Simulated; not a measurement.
The system is CaGe2Pd2.

```
Pd Ge Ca
1.0
    -2.15458    2.15458    5.05605
     2.15458   -2.15458    5.05605
     2.15458    2.15458   -5.05605
Pd Ge Ca
2 2 1
Direct
  0.25000 0.75000 0.50000
  0.75000 0.25000 0.50000
  0.62379 0.62379 0.00000
  0.37621 0.37621 0.00000
  0.00000 0.00000 0.00000
```

The cell is a database's computed one.

```yaml
Program: an electronic-structure code
Task: relaxation of cell and atoms
Functional: PBEsol
Potentials_or_basis: built-in PAW
Cutoff: "420 eV (not typed: the program's choice for these potentials)"
k_mesh: 9 × 9 × 9
Occupations: fermi-dirac, width 0.05 eV
Spin: no spin polarisation
```

At the start: volume 18.78 Å³/atom.

Task: How do energy, volume and symmetry change on relaxing?

Result: It ends after 5 steps and the volume is 18.38 Å³/atom (-2.1 %); space group I4/mmm (No. 139, to 0.05 Å).

Step by step:
```
step  energy change (eV)  largest force (eV/Å)  volume (Å³)
   1              0.0000                0.1425        93.89
   2             -0.0142                0.0457        91.69
   3             -0.0149                0.0151        91.90
   4             -0.0151                0.0023        91.88
   5             -0.0147                0.0022        91.88
```

Final structure:
```
CELL_PARAMETERS angstrom
-2.12780 2.12780 5.07332
2.12780 -2.12780 5.07332
2.12780 2.12780 -5.07332
ATOMIC_POSITIONS crystal
Pd 0.25000 0.75000 0.50000
Pd 0.75000 0.25000 0.50000
Ge 0.62295 0.62295 0.00000
Ge 0.37705 0.37705 0.00000
Ca 0.00000 0.00000 0.00000
```

Caveat: the plane-wave basis is chosen anew once the cell has moved, so the energies of steps on either side of that aren't comparable; the PAW data sets come from PBE, with cores solved anew for the run's functional, which leaves a small shift of forces and pressure.

Cost: the PBEsol cell relaxation behind this (5 atoms in its input) took 46 s of wall time on 2 threads of Arm Neoverse V2, with a peak memory of 0.57 GiB. The command was `dft run input.yaml --threads 2 --pin off --max-ram 5632MiB --backend cpu --events-out ev --progress --plain --runs-dir out`. The host was shared, and the program was a development build.
